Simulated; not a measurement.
**Band edges of AlN (P6_3mc)**

```
Al N
1.0
     3.08877    0.00000    0.00000
    -1.54439    2.67496    0.00000
     0.00000    0.00000    4.94325
Al N
2 2
Direct
  0.33333 0.66667 0.99901
  0.66667 0.33333 0.49901
  0.33333 0.66667 0.38099
  0.66667 0.33333 0.88099
```

The conventional cell has a = 3.089 Å, b = 3.089 Å, c = 4.943 Å, α = 90.00°, β = 90.00°, γ = 120.00°. Al (atom 1) has 4 N at 1.88 to 1.89 Å as nearest neighbours. N (atom 3) has 4 Al at 1.88 to 1.89 Å as nearest neighbours.

Unless marked otherwise, the numbers come from LDA, all-electron LAPW, scalar-relativistic. k mesh 8×8×6, fixed occupations, basis error target 1 meV/atom. The cell was relaxed by PAW under this functional.

Extrema are searched on a 12×12×8 mesh and refined by Newton steps; masses come from band slopes 0.005 Å⁻¹ away, 1/m* = (1/ħ²) d²E/dk², negative for holes (the finite step makes the lightest masses up to about 3 % heavy). k is in units of the reciprocal vectors.

Task: Where are the band edges, and is the gap direct?

Result: The valence maximum lies at Gamma (0.000, 0.000, 0.000) and the conduction minimum at Gamma (0.000, 0.000, 0.000), so the Kohn-Sham gap of 4.417 eV is direct. A further conduction extremum at K (0.333, 0.333, 0.000) lies 0.501 eV from the edge (2 equivalent points). A further conduction extremum at (0.000, -0.500, 0.334) lies 0.493 eV from the edge (6 equivalent points).

Task: What are the electron masses at the edge?

Result: The principal masses are 0.309, 0.321, 0.321 mₑ. One valley has a density-of-states mass (m₁m₂m₃)^(1/3) = 0.317; the direction-averaged conductivity mass 3/Σ(1/mᵢ) is 0.317 mₑ.

Task: What are the hole masses at the edge?

Result: The principal masses are 0.253, 4.39, 4.39 mₑ. One valley has a density-of-states mass (m₁m₂m₃)^(1/3) = 1.7; the direction-averaged conductivity mass 3/Σ(1/mᵢ) is 0.682 mₑ.

Task: Along the Cartesian direction x+y+z the conduction slope is 0.1203 eV·Å one step out. What is it four steps out, and what does that say?

Result: 0.4799 eV·Å, 3.989 times the first; a parabola would give 4, so the band is nearly parabolic here.

Task: What electronic dielectric constant and refractive index follow from the same bands (independent particles)?

Result: ε∞ = (4.63, 4.63, 4.83), so n ≈ √ε∞ = 2.17 (mean over directions) well under the gap and the normal reflectivity is ((n − 1)/(n + 1))² = 0.136. Local fields, left out here, lower ε∞ by several per cent.

Task: What gap does PAW give in the same cell?

Result: 4.416 eV, -1 meV from the LAPW value.

Task: Cells strained by ±0.5 % (all lengths, zz alone, equal engineering shears γ in yz, zx, xy; ions relaxed) give deformation potentials. How do the edge levels move, in eV per unit strain against the centre of the top valence set?

Result: 

```csv
point,k,side,bands,level (eV),d/dlnV,d/dε_zz,d/dγ,split/ε_zz,split/γ
Gamma,0.00 0.00 0.00,valence,1,0.000,0.00,0.00,0.00*,–,–
Gamma,0.00 0.00 0.00,conduction,1,4.417,-8.86,-3.40,0.02*,–,–
K,-0.67 0.33 0.00,conduction,1,4.918,-0.27,0.05,0.02,–,–
general,0.50 -0.50 -0.33,conduction,1,4.910,-2.82,-1.02,-1.65,–,–
general,0.00 0.50 -0.33,conduction,1,4.910,-2.82,-1.02,0.02,–,–
general,0.50 0.00 -0.33,conduction,1,4.910,-2.82,-1.02,1.69,–,–
A,0.00 0.00 -0.50,conduction,2,6.603,-8.70,0.62,0.02,0.00,0.21
M,-0.50 0.00 0.00,valence,1,-0.711,0.42,7.14,5.31,–,–
M,-0.50 0.50 0.00,valence,1,-0.711,0.42,7.14,-5.26,–,–
M,0.00 -0.50 0.00,valence,1,-0.711,0.42,7.14,0.02,–,–
L,-0.50 0.00 -0.50,conduction,2,5.268,-3.26,-0.61,1.38,0.00,8.93
L,-0.50 0.50 -0.50,conduction,2,5.268,-3.26,-0.61,-1.34,0.00,2.41
L,0.00 -0.50 -0.50,conduction,2,5.268,-3.26,-0.61,0.02,0.00,6.55
```

Sets with another level within 0.15 eV are left out, since it mixes in under strain; the reference set stays in any case. Entries marked * vanish by symmetry to first order; what they show is the residue of the finite step. These cells use a basis error target of 0.5 meV/atom.

Limits of these numbers: semilocal gaps are low, and what follows the gap (onsets, screening, light masses) shifts with it; the frozen-core PAW files of the compared runs were fitted under PBE, their cores solved anew for this functional.

Run times: 10 timed runs behind this (inputs of 4 atoms) took 3 s to 3.5 min of wall time each (median 40 s), on 2 threads of Arm Neoverse V1. Of these: LDA band structure, 63 s. Launch command: `dft run input.yaml --threads 2 --pin off --max-ram 6144MiB --backend cpu --events-out ev --progress --plain --runs-dir out`. The hosts were shared, so the times are rough. The program was a development build.
